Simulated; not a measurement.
**CuO (Tenorite): the effect of functional**

Crystal: CuO (Tenorite).

```
Cu O
1.0
     2.36018   -1.72475    0.00000
     2.36018    1.72475    0.00000
    -0.86625    0.00000    5.09294
Cu O
2 2
Direct
  0.49680 0.00320 0.50000
  0.00320 0.49680 0.00000
  0.40560 0.57140 0.75370
  0.57140 0.40560 0.25370
```

The cell isn't the ideal one: volume scaled by 1.02.

Alike in all runs:

- Program: an electronic-structure code
- Task: single point
- Potentials or basis: all-electron LAPW, scalar-relativistic
- Cutoff: 420 eV (chosen from the basis error)
- Basis error allowed: 0.002 eV/atom
- k mesh: 10 × 10 × 5
- Occupations: fermi-dirac, width 0.05 eV
- Spin: no spin polarisation

| functional | pressure (GPa) | largest force (eV/Å) |
| --- | --- | --- |
| LDA | ? | ? |
| PBEsol | -6.0 | 0.75 |
| r2SCAN | -4.8 | 0.72 |

What does the run with functional LDA give?

Pressure -12.5 GPa; largest force 0.79 eV/Å.

Caveats: the run has no spin polarisation.

Wall times with 4 atoms in the input: LDA single point, 1.7 min; PBEsol single point, 1.8 min; r2SCAN single point, 1.8 min. They ran on 2 threads of AMD EPYC 7R43 (Zen 3). Each time covers all that its run computed. The hosts were shared, and the program was a development build.
